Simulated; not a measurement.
Calculated with an electronic-structure code: Rb$_{2}$ReF$_{6}$, relaxation

Launch command:

```bash
dft run input.yaml --threads 2 --pin off --max-ram 3584MiB --backend cpu --events-out ev --progress --plain --runs-dir out
```

input.yaml:

```yaml
crystal:
  lattice:
    - [3.009464, 5.212541, 0.0]
    - [-3.009464, 5.212541, 0.0]
    - [0.0, 0.0, 4.738427]
  atoms:
    - { symbol: Re, position: [0.0, 0.0, 0.0] }
    - { symbol: F, position: [0.3151, 0.8425, 0.2231] }
    - { symbol: F, position: [0.8424, 0.3151, 0.2231] }
    - { symbol: F, position: [0.8425, 0.8424, 0.2231] }
    - { symbol: F, position: [0.1576, 0.1575, 0.7769] }
    - { symbol: F, position: [0.1575, 0.6849, 0.7769] }
    - { symbol: F, position: [0.6849, 0.1576, 0.7769] }
    - { symbol: Rb, position: [0.3333, 0.3334, 0.2971] }
    - { symbol: Rb, position: [0.6667, 0.6666, 0.7029] }
  symmetry: { tolerance: 0.0003 }
kpoints:
  mp_grid: { grid: [5, 5, 6], shift: [0, 0, 0] }
magnetization:
  spin_polarized: false
scf:
  occupations: { method: fermi_dirac }
  lower_state_search: "off"
hamiltonian:
  pseudopotentials: { kind: paw }
  xc: pbe
basis:
  ecutwfc: 420
  fft_grid_basis: typed
relax:
  max_steps: 60
output:
  forces: true
  stress: true
  eigenvalues: true
  bader: true
  populations: true
  elf: true
  write_potential: true
  volumetric_format: npy
  dos:
    e_range: [-12, 8]
    de: 0.05
    projected: { site_lists: { F: [F], Rb: [Rb], Re: [Re] } }
checkpoint:
  read: saved_state
```

Origin of the cell: a database entry, scaled a little.

The smearing width isn't typed, so it takes its default of 0.1 eV.

The saved state is a converged single point of the same cell.

Steps:

```csv
step,ΔF (meV/atom),max force component (eV/Å),SCF iterations,step was
1,0.0,0.403,8,accepted
2,-3.0,0.019,8,accepted
3,-3.0,0.019,4,accepted
4,-3.0,0.007,8,accepted
```

The starting structure.

Space group P-3m1 (No. 164); the run's cell has a = 6.019 Å, b = 6.019 Å, c = 4.738 Å, α = 90.00°, β = 90.00°, γ = 60.00°. Shortest distances: F–Re 1.95 Å, F–F 2.68 Å, F–Rb 2.92 Å.

After:

Space group P-3m1 (No. 164); the run's cell has a = 6.019 Å, b = 6.019 Å, c = 4.738 Å, α = 90.00°, β = 90.00°, γ = 60.00°. Shortest distances: F–Re 1.97 Å, F–F 2.70 Å, F–Rb 2.92 Å.

```yaml
crystal:
  lattice:
    - [3.00946, 5.21254, 0.00000]
    - [-3.00946, 5.21254, 0.00000]
    - [0.00000, 0.00000, 4.73843]
  atoms:
    - { symbol: Re, position: [0.00000, 0.00000, 0.00000] }
    - { symbol: F, position: [0.31849, 0.84075, 0.22466] }
    - { symbol: F, position: [0.84075, 0.31849, 0.22466] }
    - { symbol: F, position: [0.84075, 0.84075, 0.22466] }
    - { symbol: F, position: [0.15925, 0.15925, 0.77534] }
    - { symbol: F, position: [0.15925, 0.68151, 0.77534] }
    - { symbol: F, position: [0.68151, 0.15925, 0.77534] }
    - { symbol: Rb, position: [0.33333, 0.33333, 0.29318] }
    - { symbol: Rb, position: [0.66667, 0.66667, 0.70682] }
```

```yaml
Free_energy_lowered_by: 3.0 meV/atom
Final_pressure: 2.05 GPa
Relaxation_steps_listed: 4
```

Caveats: no moments, though an odd count or open d shells may carry them; no spin-orbit coupling, though heavy elements are present; the SCF threshold is looser than advised for a stress; the relaxation held the start's symmetry, so the end may be a saddle point.

It ran for 43 s of wall time on 2 CPU thread(s) of a shared host, from a saved density.
